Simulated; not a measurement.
A plane-wave DFT run (scalar-relativistic PAW potentials unless the input names others): input and command.

```yaml
crystal:
  lattice:
    - [3.017482544, 0.0, 0.0]
    - [-1.508741272, 2.6132165386, 0.0]
    - [0.0, 0.0, 7.5746360022]
  atoms:
    - { symbol: Al, position: [0.0, 0.0, 0.2581480682] }
    - { symbol: Al, position: [0.0, 0.0, 0.722049] }
    - { symbol: O, position: [0.3333333333, 0.6666666667, 0.199454] }
    - { symbol: O, position: [0.6666666667, 0.3333333333, 0.800546] }
    - { symbol: O, position: [0.0, 0.0, 0.5] }
basis:
  ecutwfc: 420
kpoints:
  mp_grid: { grid: [12, 12, 4] }
hamiltonian:
  xc: pbesol
scf:
  occupations: { method: methfessel_paxton, width: 0.15 }
  lower_state_search: light
output:
  forces: true
  eigenvalues: true
  stress: true
```

```bash
dft run input.yaml --threads 1 --pin off --max-ram 2560MiB --backend cpu --events-out ev --progress --plain --runs-dir out
```

Abridged log:
```
Basis set: ecut = 420 eV, 1165 PW (Γ), exchange–correlation on 48×48×108 points (8 copies of the dense FFT grid, shifted against one another)
Bands: 17, of which v1, the nominal top of the filled ones, is band 12 counted from 1 (11 counted from 0)
Symmetry: 6 space group operations
k-points: 69 of 576 (time reversal used)
SCF iter   1: F=—  HF=-2737.499827 eV  |F-HF|=—  |Δ(HF+E_count)|=         —  Δρ=1.43e-2  dr2=1.16e-1  ethr=1.77e-3  ⟨swp⟩=5.4  Hψ=6575  notcnv=0
SCF iter   2: F=—  HF=-2737.471712 eV  |F-HF|=—  |Δ(HF+E_count)|=   2.81e-2  S|Δr|=    0.00e0  Δρ=7.65e-3  dr2=2.36e-2  ethr=4.85e-4  ⟨swp⟩=2.3  Hψ=2665  notcnv=0  defer=64
SCF iter   3: F=—  HF=-2737.465054 eV  |F-HF|=—  |Δ(HF+E_count)|=   6.66e-3  S|Δr|=    0.00e0  Δρ=1.16e-3  dr2=6.35e-4  ethr=9.85e-5  ⟨swp⟩=2.1  Hψ=1693  notcnv=0  defer=64
SCF iter   4: F=—  HF=-2737.465090 eV  |F-HF|=—  |Δ(HF+E_count)|=   3.60e-5  S|Δr|=    0.00e0  Δρ=8.56e-4  dr2=3.33e-4  ethr=2.64e-6  ⟨swp⟩=2.7  Hψ=1756  notcnv=0  defer=64
SCF iter   5: F=—  HF=-2737.465055 eV  |F-HF|=—  |Δ(HF+E_count)|=   3.52e-5  S|Δr|=    0.00e0  Δρ=2.36e-4  dr2=1.54e-5  ethr=1.39e-6  ⟨swp⟩=2.0  Hψ=1781  notcnv=0  defer=64
SCF iter   6: F=—  HF=-2737.465091 eV  |F-HF|=—  |Δ(HF+E_count)|=   3.59e-5  S|Δr|=    0.00e0  Δρ=5.47e-5  dr2=8.56e-7  ethr=6.41e-8  ⟨swp⟩=2.0  Hψ=1660  notcnv=0  defer=56
SCF iter   7: F=—  HF=-2737.465091 eV  |F-HF|=—  |Δ(HF+E_count)|=   4.15e-7  S|Δr|=    0.00e0  Δρ=2.27e-5  dr2=3.00e-7  ethr=4.17e-10  ⟨swp⟩=9.5  Hψ=6155  notcnv=0
SCF iter   8: F=-2737.465091 eV  HF=-2737.465091 eV  |F-HF|=3.67e-9  |Δ(HF+E_count)|=   5.67e-8  S|Δr|=    0.00e0  Δρ=5.04e-6  dr2=5.79e-9  ethr=4.17e-10  ⟨swp⟩=3.2  Hψ=4576  notcnv=0
SCF 1 converged in 8 iterations: F = -2737.465091 eV  dr2 = 5.79e-9
SCF converged after 8 iterations
Stability not checked: this state was not tested for a lower state beside it, because cold or Methfessel-Paxton smearing, or corrected tetrahedra, fill the levels in a way that the test cannot read (fill_not_monotonic; see scf.lower_state_search)
Free energy (F): -2737.465091 eV
Harris-Foulkes:  -2737.465091 eV  (|F-HF|=3.67e-9)
Internal energy: -2737.465092 eV  (E = F + TS)
E sigma→0 (E₀):  -2737.465091 eV
Entropy (-TS):   0.000001 eV (0.000 meV/atom)
Fermi energy:    6.328060 eV
Step filling:    the computed levels leave a gap of 0.9349 eV = 6.2 smearing widths at the electron count; against every level under it full and every level over it empty, smearing changes F+E_penalty+E_count by +2.78e-5 meV and its σ→0 estimate by -1.16e-4 meV
--- Forces (eV/Å), atoms counted from 1 ---
  atom   1  Al     0.00000000     0.00000000     4.34254741
  atom   2  Al     0.00000000     0.00000000    -1.07814992
  atom   3  O      0.00000000     0.00000000    -1.13222010
  atom   4  O      0.00000000     0.00000000     0.31962419
  atom   5  O      0.00000000     0.00000000    -2.45175037
--- Stress (GPa, compression-positive) ---
       -0.051106       0.000000       0.000000
        0.000000      -0.051106       0.000000
        0.000000       0.000000     -16.954600
  P = ⅓ Tr σ = -5.6856 GPa (-56.856 kbar)
```

Apart from outputs and empty bands, the input differs from a reference run on usual settings in scf.lower_state_search: not typed → "light"; scf.occupations.width: 0.05 → 0.15; scf.occupations.method: "gaussian" → "methfessel_paxton". The reference, at the same geometry (not necessarily relaxed), gave pressure -5.69 GPa, largest force 4.343 eV/Å, gap on the mesh 0.93 eV. This run converged in 8 SCF iterations (reference: 8) with an energy at zero smearing within 0.01 meV/atom of the reference's, pressure -5.69 GPa, largest force 4.343 eV/Å, gap on the mesh 0.93 eV.

It took 14 s on 1 thread of Intel(R) Xeon(R) Processor @ 2.50GHz (Skylake/Cascade Lake), with other jobs on the host, peak memory 0.38 GiB.